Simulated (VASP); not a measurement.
A run of VASP 6.6.1 is set up as follows.

The input INCAR:

```
SYSTEM = Si
  ALGO = Normal
  EDIFF = 1E-5
  ENCUT = 350
  GGA = PS
  ISIF = 2
  ISMEAR = 0
  KPAR = 4
  LASPH = .TRUE.
  LCHARG = .FALSE.
  LORBIT = 11
  LREAL = Auto
  LWAVE = .FALSE.
  NELECT = 91.0
  NELM = 120
  PREC = Accurate
  SIGMA = 0.03
```

File KPOINTS:

```
k-points
0
G
  2 3 3
  0 0 0
```

POSCAR

```
Si
1.0
    0.0000000000      8.1555000000      8.1555000000
    5.4370000000      0.0000000000      5.4370000000
    5.4370000000      5.4370000000      0.0000000000
Si
23
Direct
    0.0000000000      0.0000000000      0.5000000000
    0.0000000000      0.5000000000      0.0000000000
    0.0000000000      0.5000000000      0.5000000000
    0.3333330000      0.0000000000      0.0000000000
    0.3333330000      0.0000000000      0.5000000000
    0.3333330000      0.5000000000      0.0000000000
    0.3333330000      0.5000000000      0.5000000000
    0.6666670000      0.0000000000      0.0000000000
    0.6666670000      0.0000000000      0.5000000000
    0.6666670000      0.5000000000      0.0000000000
    0.6666670000      0.5000000000      0.5000000000
    0.0833333333      0.1250000000      0.1250000000
    0.0833333333      0.1250000000      0.6250000000
    0.0833333333      0.6250000000      0.1250000000
    0.0833333333      0.6250000000      0.6250000000
    0.4166663333      0.1250000000      0.1250000000
    0.4166663333      0.1250000000      0.6250000000
    0.4166663333      0.6250000000      0.1250000000
    0.4166663333      0.6250000000      0.6250000000
    0.7500003333      0.1250000000      0.1250000000
    0.7500003333      0.1250000000      0.6250000000
    0.7500003333      0.6250000000      0.1250000000
    0.7500003333      0.6250000000      0.6250000000
```

Potentials or basis: VASP PAW PBE potentials, release 64 (Si).

Launch:

```console
$ cat potpaw_PBE.64/Si/POTCAR > POTCAR
$ mpirun -np 4 vasp_std > vasp.out
```

**Question.** Estimate the band gap on the k mesh.

**Answer.** None (metal or under the smearing width).

**Question.** What does it give for the largest force?

**Answer.** 0.558 eV/Å.

Forces on the atoms (eV/Å):
```
Si  -0.031  0.041 -0.228
Si  -0.031 -0.228  0.041
Si   0.303 -0.012 -0.012
Si  -0.108 -0.045 -0.045
Si   0.097  0.208 -0.128
Si   0.097 -0.128  0.208
Si  -0.008  0.000  0.000
Si  -0.233  0.358  0.358
Si  -0.214  0.217  0.178
Si  -0.214  0.178  0.217
Si  -0.015  0.002  0.002
Si   0.094  0.003  0.003
Si  -0.047 -0.213  0.037
Si  -0.047  0.037 -0.213
Si  -0.025  0.033  0.033
Si   0.287 -0.153 -0.153
Si   0.036 -0.199  0.062
Si   0.036  0.062 -0.199
Si  -0.041 -0.004 -0.004
Si  -0.097 -0.015 -0.015
Si   0.065 -0.111 -0.015
Si   0.065 -0.015 -0.111
Si   0.031 -0.018 -0.018
```

Caveat: the cell is charged against a uniform background, so pressure and absolute levels hang on convention; the PAW data sets were made with another functional, which shifts forces and pressure a little; the cell was measured hot, at 618 K.

Run time: the PBEsol single point behind this (23 atoms in its input) took 33 s on 4 MPI ranks of Intel Xeon 6975P-C (Granite Rapids). The host was shared with other jobs.
